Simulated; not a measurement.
# CsH: the gap under strain

CsH, Fm-3m, a = 6.433 Å. The program: PBE, PAW, 420 eV, Γ-centred 6×6×4 mesh on 4 atoms, Gaussian smearing 0.02 eV; no spin polarisation. Series: biaxial strain in the a-b plane, c and atoms relaxed; x is the strain in per cent. The axes a, b, c are those of the computed cell (4.549, 4.549, 6.433 Å), along [1 1 0], [-1 1 0], [0 0 1] of the cell named above. The gap is sought over the whole zone.

| x (%) | gap y (eV) |
| --- | --- |
| -6.0 | 2.196 |
| -4.0 | 2.266 |
| -2.0 | ? |
| 0.0 | 2.358 |
| 2.0 | 2.386 |
| 4.0 | 2.404 |
| 6.0 | 2.415 |

Fit y = E0 + c1 x + c2 x² to the other rows, give the deformation potential for this strain, and predict the missing gap.

Least squares on the rows shown. y = 2.3574 + 0.017914 x − 0.0014357 x². The deformation potential is 100 c1 = 1.79 eV per unit strain. With a term in x³ added, the coefficient of x becomes 0.01649, 8 % less, which shows how far this figure hangs on the form. At x = -2.0 the fit asked for gives 2.316 eV. The run gave 2.319 eV, so the fit is 0.003 eV too low, within twice the rms miss on the fitted rows (0.002 eV).

Spin-orbit coupling is left out, which matters for the bands of heavy elements. Semilocal functionals give gaps under the measured ones; changes of the gap mostly carry over better.

Cost: 14 of the runs behind this (inputs of 4 atoms) took 3.4 to 18 s of wall time each (median 9.2 s), on one thread (processor not recorded). For example: PBE single point, 3.4 s; PBE cell relaxation (6 runs), 13 to 18 s each. The times give a sense of scale, and aren't a controlled comparison. The program was a development build.
